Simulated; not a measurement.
# InP: a trigonal deformation path

An exercise on one series of results from a longer session: the logs are not shown, and one member is left open.

The COD entry's cell or inner coordinates are ideal or old and differ from later refinements, so a difference from it is no clean test against experiment.

Computed with an electronic-structure code (DFT r2SCAN, scalar-relativistic, plane waves, PAW, unless a step's input says otherwise).

## Starting point

It takes space group F-43m (No. 216, cubic). The conventional cell has a = 5.861 Å, b = 5.861 Å, c = 5.861 Å, α = 90.00°, β = 90.00°, γ = 90.00°. In (site symmetry -43m) is surrounded by 4 P at 2.54 Å. P (site symmetry -43m) has 4 In at 2.54 Å in its first shell of neighbours.

Structure file:

```xyz
2
Lattice="0.0000 2.9305 2.9305 2.9305 0.0000 2.9305 2.9305 2.9305 0.0000" Properties=species:S:1:pos:R:3 pbc="T T T"
In    0.0000    0.0000    0.0000
P     4.3957    4.3957    4.3957
```

The cell is taken as given, not relaxed at this level.

## Zero of energy

The reference gives a free energy of -6371.7332 eV, pressure 1.69 GPa, largest force 0.000 eV/Å and gap on the mesh 1.16 eV. It was computed beforehand with the settings of the runs below.

The first run:

At fixed volume and fractional coordinates, lengths along (0.577, 0.577, 0.577) are scaled against those across it; ρ is that ratio over its starting value.

Input file input.yaml:

```yaml
crystal:
  lattice:
    - [-1.2307328789, 2.4614657578, 2.4614657578]
    - [2.4614657578, -1.2307328789, 2.4614657578]
    - [2.4614657578, 2.4614657578, -1.2307328789]
  atoms:
    - { symbol: In, position: [0.0, 0.0, 0.0] }
    - { symbol: P, position: [0.75, 0.75, 0.75] }
basis:
  ecutwfc: 500
kpoints:
  mp_grid: { grid: [10, 10, 10] }
hamiltonian:
  xc: r2scan
scf:
  occupations: { method: gaussian, width: 0.05 }
output:
  forces: true
  stress: true
  eigenvalues: true
```

The run is started by

```
> dft run input.yaml --threads 1 --pin off --max-ram 2560MiB --backend cpu --events-out ev --progress --plain --runs-dir out
```

Steps of the session up to this table: At ρ = 0.500; At ρ = 2.000; Point ρ = 0.710; At ρ = 1.410; Point ρ = 0.600; Point ρ = 0.850; At ρ = 1.200; Point ρ = 1.700; ρ = 0.930; Point ρ = 1.080.

One of the session's tables, all rows but one given; the rest of the session is left out.

```
    ρ  ΔE (meV/atom)  pressure (GPa)  gap on the mesh (eV)
0.500         6871.1            79.8                  0.00
0.600         3237.7            42.7                  0.00
0.710         1264.9            19.0                  0.17
0.850          241.6             5.2                  0.77
0.930           44.3             2.3                  0.99
1.000            0.0             1.7                  1.16
1.080           43.3             2.4                  0.93
1.200              ?               ?                     ?
1.410          668.6            11.8                  0.00
1.700         1249.6            19.2                  0.00
2.000         1653.8            23.5                  0.00
```

**Question.** Estimate the row for ρ = 1.200.

Worked estimate for «ΔE (meV/atom)». A straight line through the neighbours (1.080, 43.3) and (1.410, 668.6) gives 43.3 + (668.6 − 43.3) × (1.200 − 1.080) / (1.410 − 1.080) = 270.7; a parabola fitted to 4 rows on both sides gives 276.3.

As computed: ΔE (meV/atom): 220.6; pressure (GPa): 5.1; gap on the mesh (eV): 0.20. In «ΔE (meV/atom)» the line misses by +50.1 and the parabola by +55.7.

Where the gap reads zero, the mesh chosen for the insulator is on the coarse side.

Timing: 11 of the runs behind this (r2SCAN single point; inputs of 2 atoms) took 6.5 to 28 s of wall time each (median 18 s), on one thread of Intel Xeon at 2.7 GHz. The hosts were shared, and the program was a development build.
